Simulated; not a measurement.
Structures of SnS2: which is lowest?

Plane-wave DFT with scalar-relativistic PAW potentials, cutoff 420 eV, Γ-centred meshes chosen by cell and gap, Gaussian smearing with energies taken to zero width. Every cell was relaxed (cell and atoms) in a run of its own, within the symmetry of its start. Functional: PBE+D3(BJ).

Relaxed structures (starts from databases or built by putting these elements on another compound's sites):
A. I-42d, 6 atoms in the computed cell, a = 5.526 Å, c = 10.456 Å; sites (symmetry × multiplicity) Sn -4.. × 4, S .2. × 8; start: database
B. P-3m1, 3 atoms in the computed cell, a = 3.669 Å, c = 5.810 Å; sites (symmetry × multiplicity) Sn -3m. × 1, S 3m. × 2; start: database

Task: Rank them by energy. Could pressure change the order?

Result:
| structure | group | E − E(lowest) (meV/atom) | V (Å³/atom) | gap on mesh (eV) |
| --- | --- | --- | --- | --- |
| B | P-3m1 | 0.0 | 22.57 | 1.25 |
| A | I-42d | 119 | 26.60 | 1.61 |

B is lowest, 119 meV/atom under A. The lowest is also the densest of these, so pressure wouldn't bring one of the others in at first order. Other structures may lie lower than all of these, and vibrations aren't counted.

Timing: of two timed runs behind this (PBE+D3(BJ) cell relaxation; inputs of 3 to 6 atoms), the shorter took 20 s of wall time and the longer 70 s, on one thread of Arm Neoverse V2 or Intel Xeon 6975P-C (Granite Rapids). The hosts were shared, so the times are rough. The program was a development build.
